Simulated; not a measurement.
Exact exchange in SO$_{2}$: computed gaps and pressures at one geometry

```yaml
crystal:
  lattice:
    - [6.07458, 0.00000, 0.00000]
    - [0.00000, 2.95943, 3.07864]
    - [0.00000, -2.95943, 3.07864]
  atoms:
    - { symbol: S, position: [0.00000, 0.99600, 0.99600] }
    - { symbol: S, position: [0.50000, 0.49600, 0.49600] }
    - { symbol: O, position: [0.13912, 0.27341, 0.96658] }
    - { symbol: O, position: [0.86088, 0.96658, 0.27341] }
    - { symbol: O, position: [0.36088, 0.77341, 0.46658] }
    - { symbol: O, position: [0.63912, 0.46658, 0.77341] }
```

All runs: unnamed code, plane waves and PAW, scalar-relativistic (no spin–orbit coupling), 2×4×4 k-mesh, Gaussian smearing of 0.05 eV, no spin polarisation. Semilocal reference PBE: gap 2.63 eV, pressure 1.2 GPa. The hybrids carry no U.

Task: What gap and pressure does r2SCAN0-type hybrid with an exact-exchange fraction taken as 1/ε∞ give at this geometry?

Result: Gap 6.80 eV, pressure -8.2 GPa.

Task: And the other functionals?

Result: 
```
                                                       functional       gap  pressure (GPa)  stress xx / yy / zz (GPa)  cutoff (eV)  core-seconds
   PBE0-type hybrid with an exact-exchange fraction taken as 1/ε∞   6.57 eV            -6.6         -6.9 / -8.0 / -4.8          420           160
r2SCAN0-type hybrid with an exact-exchange fraction taken as 1/ε∞   6.80 eV            -8.2         -8.6 / -9.8 / -6.2          500           280
                                                        CAM-B3LYP   7.54 eV            -4.7         -5.0 / -5.7 / -3.3          420            96
                                                     Hartree-Fock  12.41 eV           -10.8       -11.4 / -13.3 / -7.7          420           120
```

In the PBE0 form, going from an exact-exchange fraction of 0.00 to 0.42 opens the gap by 3.95 eV, or 0.95 eV for each tenth. The dielectric-dependent PBE0 form takes the fraction 0.417 = 1/ε∞, that is ε∞ = 2.4. On shared hosts the hybrid runs at the reference's cutoff took roughly 19 to 31 times the core time of the semilocal one on the same mesh, with some more bands.

Caveats: at least one run has a pressure over 8 GPa or diagonal stresses over 5 GPa apart; core times come from shared hosts and scatter; functionals with much or all of the long-range exchange (Hartree–Fock, LC-wPBE, CAM-B3LYP) overshoot the gaps of most solids, bar the widest; gaps are read on a coarse mesh; in at least one run the atoms feel forces of over 1 eV/Å; stress loosely converged.

Exact exchange widens the gap of SO₂ strongly, from 2.63 eV in PBE to 6.57 and 6.80 eV in the two dielectric-dependent hybrids. The band edges derive from molecular orbitals, with lone-pair character in the filled states and S–O π* character in the empty ones. Exchange acts very differently on the two, and the weakly polarisable crystal screens it little. Hartree–Fock, with no screening at all, marks the far end at 12.41 eV.

The pressure turns negative in every functional with exact exchange, but doesn't follow the gap: CAM-B3LYP has a wider gap than either dielectric-dependent hybrid and yet the weakest tension. This probably reflects its small short-range exchange fraction, since short-range exchange bears more on the stiff S–O bonds and long-range exchange more on the gap. The tension therefore suggests molecules that would shorten their bonds, and is no measure of intermolecular cohesion. Nor are these gaps optical onsets, which in such a molecular crystal lie lower because of strongly bound excitons.

Hardware used for the timed runs behind this: 4 threads of Arm Neoverse V1. The machines were shared with other jobs. The program was a development build.
